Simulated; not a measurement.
Runs of the program on TaS2. It takes space group R3m (No. 160, trigonal). Conventional cell: a = 3.338 Å, b = 3.338 Å, c = 18.985 Å, α = 90.00°, β = 90.00°, γ = 120.00°. Ta (site symmetry 3m) has 6 S at 2.47 Å as nearest neighbours. S (site symmetry 3m) has 3 Ta at 2.47 Å as nearest neighbours. Around S (site symmetry 3m) lie 3 Ta at 2.47 Å. Measurements of this composition are mostly on another form, of space group No. 194.

```csv
task,level,cell,k mesh,smearing,points for each segment of the path,atoms under strain,mesh quality,gap on the mesh (eV),pressure (GPa),largest force (eV/Å)
single point,PBE,as given,9 × 9 × 9,gaussian 0.019 eV,-,-,not flagged,none,1.4,0.20
single point,PBE,as given,9 × 9 × 9,gaussian 0.018 eV,-,-,not flagged,none,1.4,0.20
single point,PBE,as given,9 × 9 × 9,gaussian 0.017 eV,-,-,not flagged,none,1.4,0.20
single point,PBE,as given,9 × 9 × 9,gaussian 0.027 eV,-,-,not flagged,none,1.4,0.19
relaxation of cell and atoms,PBE+D3(BJ),relaxed,9 × 9 × 9,fermi-dirac 0.05 eV,-,-,not flagged,none,0.0,-
single point,PBE,as given,9 × 9 × 9,gaussian 0.024 eV,-,-,not flagged,none,1.4,0.19
single point,PBE,as given,9 × 9 × 9,gaussian 0.021 eV,-,-,not flagged,none,1.4,0.20
band structure,HSE06,as given,5 × 5 × 5,fermi-dirac 0.05 eV,4,-,coarse,none,-1.4,(a)
single point,PBE,as given,9 × 9 × 9,gaussian 0.025 eV,-,-,not flagged,none,1.4,0.19
single point,PBE,as given,9 × 9 × 9,gaussian 0.023 eV,-,-,not flagged,none,1.4,0.19
single point,PBE,as given,9 × 9 × 9,gaussian 0.016 eV,-,-,not flagged,none,1.3,0.20
elastic constants,LDA,as given,7 × 7 × 7,fermi-dirac 0.05 eV,-,relaxed,not flagged,none,-4.2,-
```

Alike in all rows: potentials or basis built-in PAW; no spin polarisation; cutoff (eV) 420.

Problem. Estimate the missing entries.

Solution. (a) 0.25.

Caveats: some runs use coarse meshes; the PAW data sets come from PBE, with cores solved anew for the run's functional, which leaves a small shift of forces and pressure (some runs); the plane-wave basis is chosen anew once the cell has moved, so the energies of steps on either side of that aren't comparable (some runs); pairwise dispersion overbinds metals, which lowers pressure and volume (some runs); spin-orbit coupling is left out, which moves the levels of the heavy elements (some runs); the thresholds are loose for stress (some runs); the cell is more than 3 GPa from zero pressure, which shifts response properties (some runs); elastic constants of metals need much finer meshes, so these are rough (some runs).

A k mesh can miss the band edges, and the runs leave out spin-orbit coupling on Ta.

A gap of «none» marks a metal or a gap under the smearing width.

Wall-clock times with 3 atoms in the input: PBE single point (9 runs), 4.1 to 6.8 s each on one thread; PBE+D3(BJ) cell relaxation, 45 s on one thread; LDA elastic-constant run, 2 min on one thread; HSE06 band structure, 8.2 min on 2 threads. They ran on Intel Xeon at 2.3 GHz or Intel Xeon at 2.7 GHz. Launch command of the longest: `dft run input.yaml --threads 2 --pin off --max-ram 5632MiB --backend cpu --events-out ev --progress --plain --runs-dir out`. This isn't a like-for-like benchmark. The hosts were shared with other jobs. The program was a development build.
